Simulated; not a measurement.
## ZrC: the effect of functional

Crystal: ZrC.

```xyz
2
Lattice="0.0000 2.3491 2.3491 2.3491 0.0000 2.3491 2.3491 2.3491 0.0000" Properties=species:S:1:pos:R:3 pbc="T T T"
Zr    2.3491    2.3491    2.3491
C     0.0000    0.0000    0.0000
```

The cell isn't the ideal one: volume scaled by 0.98.

Alike in all runs:

```yaml
Program: an electronic-structure code
Task: single point
Potentials_or_basis: all-electron LAPW, scalar-relativistic
Basis_error_allowed: 0.001 eV/atom
k_mesh: 10 × 10 × 10
Occupations: fermi-dirac, width 0.05 eV
Spin: no spin polarisation
```

**Question.** One run gave: pressure -4.2 GPa. Which functional did it use?
A. PBEsol
B. LDA
C. r2SCAN

**Answer.** A.

```tsv
functional	cutoff	pressure (GPa)
LDA	256 eV (chosen from the basis error)	-8.3
PBEsol	257 eV (chosen from the basis error)	-4.2
r2SCAN	257 eV (chosen from the basis error)	2.0
```

Wall times with 2 atoms in the input: PBEsol single point, 13 s; LDA single point, 15 s; r2SCAN single point, 19 s. They ran on one thread of AMD EPYC 7R43 (Zen 3). This isn't a like-for-like benchmark. The hosts were shared, so the times are rough. The program was a development build.
